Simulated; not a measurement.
# TiRh: the effect of target pressure

Crystal: TiRh.

```
Rh Ti
1.0
     3.11520    0.00000    0.00000
     0.00000    3.11520    0.00000
     0.00000    0.00000    3.11520
Rh Ti
1 1
Direct
  0.00000 0.00000 0.00000
  0.50000 0.50000 0.50000
```

The cell comes from a database or a generator and needn't be the stable form of this composition.

Alike in all runs:

```yaml
Program: an electronic-structure code
Task: relaxation of cell and atoms
Functional: PBEsol
Potentials_or_basis: all-electron LAPW, scalar-relativistic
Basis_error_allowed: 0.001 eV/atom
k_mesh: 9 × 9 × 9
Occupations: fermi-dirac, width 0.05 eV
Spin: no spin polarisation
```

Each run relaxes the cell or the atoms first.

| target pressure | relaxed volume (Å³/atom) |
| --- | --- |
| 0 GPa | 14.49 |
| 5 GPa | 14.16 |
| 10 GPa | 13.87 |
| 20 GPa | ? |
| 30 GPa | 12.93 |

Q: What does the run with target pressure 20 GPa give?

A: Relaxed volume 13.36 Å³/atom.

Worked out: In Murnaghan's law V^(-B') rises as a straight line in P. The other rows fit best with B' = 3.9, V0 = 14.49 Å³/atom and B0 = 209 GPa, which gives 13.36 Å³/atom at 20 GPa, against the run's 13.36.

Cost: 5 timed runs behind this (PBEsol cell relaxation; inputs of 2 atoms) needed 37 to 44 s of wall time each (median 39 s), on one thread of Arm Neoverse V1. Launch command: `dft run input.yaml --threads 1 --pin off --max-ram 3072MiB --backend cpu --events-out ev --progress --plain --runs-dir out`. The hosts were shared with other jobs. The program was a development build.
